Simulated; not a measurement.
## Density of states of Rb2S

```cif
data_structure
_symmetry_space_group_name_H-M 'Fm-3m'
_symmetry_Int_Tables_number 225
_cell_length_a 7.6500
_cell_length_b 7.6500
_cell_length_c 7.6500
_cell_angle_alpha 90.000
_cell_angle_beta 90.000
_cell_angle_gamma 90.000
_cell_volume 447.70
loop_
_atom_site_label
_atom_site_type_symbol
_atom_site_symmetry_multiplicity
_atom_site_Wyckoff_symbol
_atom_site_fract_x
_atom_site_fract_y
_atom_site_fract_z
_atom_site_occupancy
Rb1 Rb 8 c 0.25000 0.75000 0.75000 1
S1 S 4 a 0.00000 0.00000 0.00000 1
```

The runs use the primitive cell with vectors (0.000, 3.825, 3.825), (3.825, 0.000, 3.825), (3.825, 3.825, 0.000) Å, to which the k mesh refers.

The cell is COD entry 1010429, as deposited and not checked against the literature; nothing was relaxed. It is an old determination, and later ones may differ.

All numbers below come from an electronic-structure code, DFT, PBE, all-electron LAPW, scalar-relativistic.

Numerical set-up: a Γ-centred 6×6×6 k mesh, Fermi–Dirac smearing of 0.01 eV, basis error target 1 meV/atom, no spin polarisation.

Problem. Which of the resolved shells contributes most in the top eV of the valence band?

Solution. S 3p, with 89 % of all states there; Rb 5s follows with 7 %.

Problem. Tabulate the density of states.

Solution. States per eV and cell, averaged over 0.4 eV, from -0.9 to 3.7 eV, with energies (bin centres) from the valence-band top; empty bins are left out. The partial columns, the largest 3 alone, are projections on Löwdin-orthogonalised atomic shells (those that the program's projection atoms carry: the occupied ones and, for some elements, an empty d or f shell; other empty shells have no column), summed over atoms of an element. Weights on diffuse s and p shells depend on that basis and aren't pure angular character.
```
E (eV)  total  S 3p  Rb 5s  Rb 4p
  -0.8   1.11  0.87   0.19   0.01
  -0.4   8.07  6.97   0.73   0.12
   0.0   5.82  5.48   0.07   0.10
   2.4   0.04  0.00   0.03   0.00
   2.8   0.18  0.02   0.12   0.00
   3.2   0.47  0.05   0.22   0.01
   3.6   3.89  0.29   1.23   0.03
```

The run behind this (3 atoms in its input) needed 13 s (wall time) on one thread (processor not recorded). The program was a development build.
